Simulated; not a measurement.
## Polymorphs of AlCr2C

Level of theory: DFT PBE, scalar-relativistic, plane waves, PAW. Settings: cutoff 420 eV, Γ-centred meshes spaced at most about 0.3 Å⁻¹, and about 0.25 Å⁻¹ or finer for metals (2π included), Gaussian smearing. Spin is collinear in cells that carry moments; the others ran without spin or lost their moments.

Energies over the elements count from the elements' standard structures at the same level, with no fitted energy shifts.

Temperature and zero-point effects are left out. The comparison covers the computed candidates alone. A magnetic state wasn't ruled out in cells without spin, among them P6_3/mmc. The reference form of C is held partly by dispersion forces, which this level lacks. The magnetic state reached may not be the lowest.

Invented guesses and database cells were relaxed alike, and ends that match in structure, energy and magnetic state were merged. ΔE counts from the first row. Coordination counts Al or Cr atoms around C (for each partner element, those within 1.25 times its shortest distance or 1.15 times the sum of covalent radii, where it is the nearest in units of that sum or under 1.3; a plus sign parts groups by distance over the sum of covalent radii). The ends were matched against large subsets of the Crystallography Open Database and the Materials Project, so a missing match doesn't prove that a structure is unreported.

| # | reached from | type and space group | atoms | Å³/atom | coordination | ΔE (meV/atom) | gap on mesh (eV) | moments | in databases |
| --- | --- | --- | --- | --- | --- | --- | --- | --- | --- |
| 1 | a Materials Project cell | MAX phase (211), P6_3/mmc (No. 194) | 8 | 11.1 | C 6 | 0 | 0.00 | none | Materials Project |
| 2 | random cell | P-3m1 (No. 164) | 4 | 11.3 | C 6 | 67 | 0.00 | parallel, 0.5 μB | no match |
| 3 | random cell | P4/mmm (No. 123) | 4 | 12.9 | C 4 | 614 | 0.00 | none | no match |
| 4 | random cell | P-6m2 (No. 187) | 4 | 12.7 | C 2+3 | 934 | 0.00 | opposed, unequal moments (Cr +0.8, Cr -2.2 μB) | no match |

The lowest: Space group P6_3/mmc (No. 194), hexagonal, a = 2.841 Å, c = 12.704 Å. Al has 6 Cr at 2.67 Å and 6 Al at 2.84 Å; around Cr lie 3 C at 1.96 Å, 3 Al at 2.67 Å and 9 Cr at 2.70–2.84 Å; C is surrounded by 6 Cr at 1.96 Å. Its energy over the elements is −0.18 eV/atom. A negative formation energy is needed for stability but isn't enough: competing phases decide. Materials Project cells can be hypothetical, and an observed structure of this formula, if there is one, may be missing.

```yaml
crystal:
  lattice:
    - [2.84057, 0.00000, 0.00000]
    - [-1.42029, 2.46001, 0.00000]
    - [0.00000, 0.00000, 12.70367]
  atoms:
    - { symbol: Al, position: [0.66667, 0.33333, 0.25000] }
    - { symbol: Al, position: [0.33333, 0.66667, 0.75000] }
    - { symbol: Cr, position: [0.33333, 0.66667, 0.41578] }
    - { symbol: Cr, position: [0.66667, 0.33333, 0.91578] }
    - { symbol: Cr, position: [0.66667, 0.33333, 0.58422] }
    - { symbol: Cr, position: [0.33333, 0.66667, 0.08422] }
    - { symbol: C, position: [0.00000, 0.00000, 0.50000] }
    - { symbol: C, position: [0.00000, 0.00000, 0.00000] }
```

The second: Space group P-3m1 (No. 164), trigonal, a = 2.820 Å, c = 6.536 Å. Al has 6 Cr at 2.73 Å, 6 Al at 2.82 Å and 2 C at 3.27 Å; Cr has 3 C at 1.95 Å, 9 Cr at 2.70–2.82 Å and 3 Al at 2.73 Å; C is surrounded by 6 Cr at 1.95 Å, 6 C at 2.82 Å and 2 Al at 3.27 Å. Counting Al or Cr atoms around C, the first and the second both have C 6. Cells relaxed within their symmetry can be saddle points. Some types were kept out of the candidates beforehand, so the set may lack a known form.
